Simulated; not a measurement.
Could Ti₂C exist in this structure?

Plane-wave DFT with scalar-relativistic PAW potentials. The crystal relaxes under PBE to R-3m with a = 3.084 Å, c = 14.482 Å, 13.25 Å³/atom. No spin polarisation. Whether it is the stable form of this composition wasn't checked.

```
Ti C
1.0
     1.54176    0.89013    4.82733
    -1.54176    0.89013    4.82733
     0.00000   -1.78027    4.82733
Ti C
2 1
Direct
  0.24531 0.24531 0.24531
  0.75469 0.75469 0.75469
  0.50000 0.50000 0.50000
```

Q: Test it against the elements, against displacements at the zone centre and against strain.

A:
- Energy over the elements: -0.652 eV/atom (PBE, standard states in the same functional, gases uncorrected)
- Optical modes at Γ: all 6 real, 260 to 627 cm⁻¹ (PBE, no gap at this level, so no LO-TO term)
- Least eigenvalue of the elastic tensor: 37 GPa (PBE, smearing 0.15 eV on a cell relaxed with it; where the run has no gap this value hangs on mesh and smearing)

It passes all three tests. So it is a local minimum against everything tried and bound against the elements. Modes at other wave vectors, other structures and decomposition into other compounds weren't tested here.

Time and hardware: 4 of the runs behind this (inputs of 2 to 4 atoms) took 2.5 s to 19 min of wall time each, on 1 to 4 threads of Intel Xeon 6975P-C (Granite Rapids) or Intel Xeon Platinum 8488C (Sapphire Rapids), where recorded. Some hosts were shared, so the times are rough. The program was a development build.
